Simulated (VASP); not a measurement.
The system is BaO2.

```
Ba O
1.0
    -1.90080    1.90080    3.38930
     1.90080   -1.90080    3.38930
     1.90080    1.90080   -3.38930
Ba O
1 2
Direct
  0.00000 0.00000 0.00000
  0.60930 0.60930 0.00000
  0.39070 0.39070 0.00000
```

Base run:

- Program: VASP 6.6.1
- Functional: MS2
- Potentials or basis: VASP PAW PBE potentials, release 64 (Ba_sv, O)
- Cutoff: 520 eV
- k mesh: 10 × 10 × 10
- Occupations: fermi-dirac, width 0.05 eV
- Spin: no spin polarisation

Its results: band gap on the k mesh 2.47 eV, direct; pressure 3.7 GPa; largest force 0.944 eV/Å.

The run is repeated on the same cell with these changes: functional from MS2 to revTPSS. What comes out?

Band gap on the k mesh 2.16 eV, direct; pressure 3.3 GPa; largest force 0.515 eV/Å.

Caveats: the PAW data sets were made with another functional, which shifts forces and pressure a little; spin-orbit coupling is left out, which moves the levels of the heavy elements.

Wall time of the runs with 3 atoms in the input: revTPSS band structure, 3.3 min; MS2 band structure, 4 min. They ran on one MPI rank of Intel Xeon 6975P-C (Granite Rapids). Each time covers all that its run computed. The hosts were shared with other jobs, which can slow a run.
